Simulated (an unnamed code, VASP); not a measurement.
## Two plane-wave programs on Sn3Ge

The input INCAR:

```
PREC = Accurate
ENCUT = 520
EDIFF = 1E-7
ISMEAR = -1
SIGMA = 0.05
LREAL = F
LASPH = T
NELM = 60
ALGO = Normal
ISIF = 2
LWAVE = F
LCHARG = F
GGA = PE
NBANDS = 36
```

File KPOINTS:

```
regular mesh
0
Gamma
  6 6 6
```

Contents of POSCAR:

```
Sn3Ge
1.0
    0.0000000000      3.6586946662      3.6586946662
    3.6586946662      0.0000000000      3.6586946662
    3.6586946662      3.6586946662      0.0000000000
Sn Ge
3 1
Direct
    0.5000000000      0.5000000000      0.5000000000
    0.7500000000      0.7500000000      0.7500000000
    0.2500000000      0.2500000000      0.2500000000
    0.0000000000      0.0000000000      0.0000000000
```

input.yaml

```yaml
crystal:
  lattice:
    - [0.0, 3.6586946662, 3.6586946662]
    - [3.6586946662, 0.0, 3.6586946662]
    - [3.6586946662, 3.6586946662, 0.0]
  atoms:
    - { symbol: Sn, position: [0.5, 0.5, 0.5] }
    - { symbol: Sn, position: [0.75, 0.75, 0.75] }
    - { symbol: Sn, position: [0.25, 0.25, 0.25] }
    - { symbol: Ge, position: [0.0, 0.0, 0.0] }
hamiltonian:
  xc: pbe
  pseudopotentials: { kind: paw }
kpoints:
  mp_grid: { grid: [6, 6, 6] }
scf:
  occupations: { method: fermi_dirac, width: 0.05 }
output:
  forces: true
  stress: true
  eigenvalues: true
  write_density: true
  write_potential: true
  elf: true
  volumetric_format: npy
```

Change from the starting cell: volume scaled by 0.96.

Alike in both runs: task single point; functional PBE; k mesh 6 × 6 × 6; occupations fermi-dirac, width 0.05 eV; no spin polarisation.

|  | VASP | unnamed code |
| --- | --- | --- |
| version | VASP 6.6.1 | unnamed code |
| potentials or method | VASP PAW PBE potentials, release 64 (Sn_d, Ge_d) | unnamed-code PAW |
| plane-wave cutoff (eV) | 520 | 420 |
| valence electrons in the cell | 56 | 56 |

|  | VASP | unnamed code | unnamed code less VASP |
| --- | --- | --- | --- |
| gap on the k mesh at the Fermi level (eV) | none | none | - |
| pressure (GPa) | 2.4 | 2.5 | +0.04 |

A gap of «none» marks a metal or a gap that the smearing closes. The functional is the same, so the differences come from potentials, cutoffs and numerics.

How long it took:

|  | VASP | unnamed code |
| --- | --- | --- |
| wall time | not given | 2 s |
| run on | 1 core | 2 threads |
| processor | Intel Xeon Platinum 8375C (Ice Lake) | Intel Xeon at 2.6 GHz (Ice Lake) |
| launch command | `mpirun -np 1 vasp_std > vasp.out` | `dft run input.yaml --threads 2 --pin off --max-ram 5120MiB --backend cpu --events-out ev --progress --plain --runs-dir out` |

Each time is that of a single run on a shared host, so it is rough. A run may also have computed things that aren't shown. The unnamed code was a development build. These times show the scale of the cost.
